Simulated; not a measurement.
**CoO: stiffness from a series of strains**

```yaml
crystal:
  lattice:
    - [0.00000, 2.13150, 2.13150]
    - [2.13150, 0.00000, 2.13150]
    - [2.13150, 2.13150, 0.00000]
  atoms:
    - { symbol: Co, position: [0.00000, 0.00000, 0.00000] }
    - { symbol: O, position: [0.50000, 0.50000, 0.50000] }
```

Atoms are numbered in the order listed.

The cell is COD entry 1533087, as deposited and not checked against the literature; nothing was relaxed.

Semilocal functionals without U often leave such compounds metallic or with too small a gap, and the real magnetic order may differ.

Other magnetic orders may lie lower; this is the state that the run reached.

Theory: DFT, PBE, all-electron LAPW, scalar-relativistic.

Numerical set-up: a Γ-centred 16×16×16 k mesh, Fermi–Dirac smearing of 0.05 eV, basis error target 0.5 meV/atom, spin-polarised from start moments Co1 2 μB.

The strain is applied along the Cartesian axes of the cell as listed (the other components stay zero). Fractional coordinates are held (clamped ions).

σ is the change of stress from the unstrained cell, whose pressure is -1.82 GPa (positive in compression); in σ tension is positive, so slopes are stress–strain coefficients at that pressure. In a metal the k mesh adds noise.

Only quantities that a quadratic follows smoothly over the whole series are listed; rougher ones are left out.

| εzz | σzz (GPa) | σxx (GPa) |
| --- | --- | --- |
| -0.0300 | -5.32 | -5.30 |
| -0.0100 | -1.58 | -1.72 |
| 0.0000 | 0.00 | 0.00 |
| 0.0100 | 1.50 | 1.65 |
| 0.0200 | 2.92 | 3.20 |
| 0.0300 | 4.26 | 4.65 |

Task: Fit the series and read off the stiffness at zero strain.

Result: Least-squares fits y = p0 + p1 x + p2 x² to the rows give σzz (GPa): p1 = 159, p2 = -600; σxx (GPa): p1 = 166, p2 = -360. So C11 = 159 GPa and C12 = 166 GPa, which gives B = (C11 + 2 C12)/3 = 164 GPa.

Task: One run, at εzz = -0.0200, is withheld. Predict its row.

Result: The fits give -3.41, -3.47; the run gave -3.32, -3.50.

Timing: 7 timed runs behind this (inputs of 2 atoms) needed 71 to 97 s of wall time each (median 92 s), on one thread of Arm Neoverse V2 or Intel Xeon 6975P-C (Granite Rapids). Launch command: `dft run input.yaml --threads 1 --pin off --max-ram 3072MiB --backend cpu --events-out ev --progress --plain --runs-dir out`. The hosts were shared, and the program was a development build.
